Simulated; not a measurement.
# Structures of Cu₂As: which is lowest?

Plane-wave DFT with scalar-relativistic PAW potentials, cutoff 420 eV, Γ-centred meshes chosen by cell and gap, Gaussian smearing with energies taken to zero width. Every cell was relaxed (cell and atoms) in a run of its own, within the symmetry of its start. Functional: PBEsol.

Relaxed structures (starts from databases or built by putting these elements on another compound's sites):
A. P4/nmm, 6 atoms in the computed cell, a = 3.746 Å, c = 5.849 Å; sites (symmetry × multiplicity) Cu -4m2 × 2 + 4mm × 2, As 4mm × 2; start: database
B. I4/mmm, 6 atoms in the computed cell, a = 3.739 Å, c = 11.729 Å; sites (symmetry × multiplicity) Cu 4mm × 4 + mmm. × 4, As 4mm × 4; start: built

Rank them by energy. Could pressure change the order?

| structure | group | E − E(lowest) (meV/atom) | V (Å³/atom) | gap on mesh (eV) |
| --- | --- | --- | --- | --- |
| A | P4/nmm | 0.0 | 13.68 | 0.00 |
| B | I4/mmm | 13.6 | 13.67 | 0.00 |

A is lowest, 14 meV/atom under B. The two lowest differ in volume by under 3 %, too little for a first-order estimate of what pressure does to that pair (other pairs aren't weighed here); with rigid cells even 3 % in favour of the higher one would need about 5 GPa. Other structures may lie lower than all of these, and vibrations aren't counted.

Of two timed runs behind this (PBEsol cell relaxation; inputs of 6 atoms), the shorter needed 3.7 min of wall time and the longer 6.8 min, on one thread of Arm Neoverse V1. Launch command: `dft run input.yaml --threads 1 --pin off --max-ram 2560MiB --backend cpu --events-out ev --progress --plain --runs-dir out`. The hosts were shared, so the times are rough. The program was a development build.
